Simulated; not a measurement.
The system is Ga2O3.

```
Ga O
1.0
     2.49125    1.43832    4.47767
    -2.49125    1.43832    4.47767
     0.00000   -2.87665    4.47767
Ga O
4 6
Direct
  0.32754 0.37303 0.43393
  0.12269 0.19965 0.13099
  0.65757 0.66816 0.60678
  0.81180 0.86061 0.86442
  0.57197 0.93750 0.25977
  0.29310 0.54461 0.89917
  0.96916 0.19729 0.57532
  0.48827 0.00283 0.76204
  0.74937 0.42509 0.02939
  0.00853 0.79124 0.43819
```

The cell isn't the ideal one: all atoms moved at random, sigma 0.15 Å a component.

| Quantity | Value |
| --- | --- |
| Program | unnamed code |
| Task | relaxation of cell and atoms |
| Functional | PBE |
| Dispersion | D3(BJ) |
| Potentials or basis | built-in PAW |
| Cutoff | 420 eV (not typed: the program's choice for these potentials) |
| k mesh | 7 × 7 × 7 |
| Occupations | fermi-dirac, width 0.05 eV |
| Spin | no spin polarisation |

At the start: volume 9.63 Å³/atom.

Problem. How do energy, volume and symmetry change on relaxing?

Solution. It ends after 9 steps and the volume is 9.89 Å³/atom (+2.7 %); space group R-3c (No. 167, to 0.05 Å).

Step by step:
| step | energy change (eV) | largest force (eV/Å) | volume (Å³) |
| --- | --- | --- | --- |
| 1 | 0.0000 | 6.7211 | 96.27 |
| 2 | -2.4133 | 3.7192 | 99.87 |
| 3 | -3.4846 | 1.1107 | 97.47 |
| 4 | -3.6208 | 0.0656 | 98.86 |
| 5 | -3.6226 | 0.0067 | 98.78 |
| 6 | -3.6226 | 0.0008 | 98.78 |
| 7 | -3.6380 | 0.0017 | 98.78 |
| 8 | -3.6375 | 0.0010 | 98.90 |
| 9 | -3.6381 | 0.0010 | 98.90 |

Final structure:
```yaml
crystal:
  lattice:
    - [2.51600, 1.45261, 4.51010]
    - [-2.51605, 1.45261, 4.51013]
    - [-0.00003, -2.90526, 4.51013]
  atoms:
    - { symbol: Ga, position: [0.35590, 0.35590, 0.35590] }
    - { symbol: Ga, position: [0.14410, 0.14410, 0.14410] }
    - { symbol: Ga, position: [0.64410, 0.64410, 0.64410] }
    - { symbol: Ga, position: [0.85590, 0.85590, 0.85590] }
    - { symbol: O, position: [0.55318, 0.94682, 0.25000] }
    - { symbol: O, position: [0.25000, 0.55318, 0.94682] }
    - { symbol: O, position: [0.94683, 0.25000, 0.55318] }
    - { symbol: O, position: [0.44683, 0.05318, 0.75000] }
    - { symbol: O, position: [0.75000, 0.44682, 0.05317] }
    - { symbol: O, position: [0.05317, 0.75000, 0.44683] }
```

Caveat: the plane-wave basis is chosen anew once the cell has moved, so the energies of steps on either side of that aren't comparable; the pressure holds a Pulay correction of +0.9 GPa for the finite cutoff.

Run time: the PBE+D3(BJ) cell relaxation behind this (10 atoms in its input) needed 1.9 min of wall time on 4 threads of Intel Xeon 6975P-C (Granite Rapids), with a peak memory of 0.96 GiB. Launch command: `dft run input.yaml --threads 4 --pin off --max-ram 11264MiB --backend cpu --events-out ev --progress --plain --runs-dir out`. The host was shared, and the program was a development build.
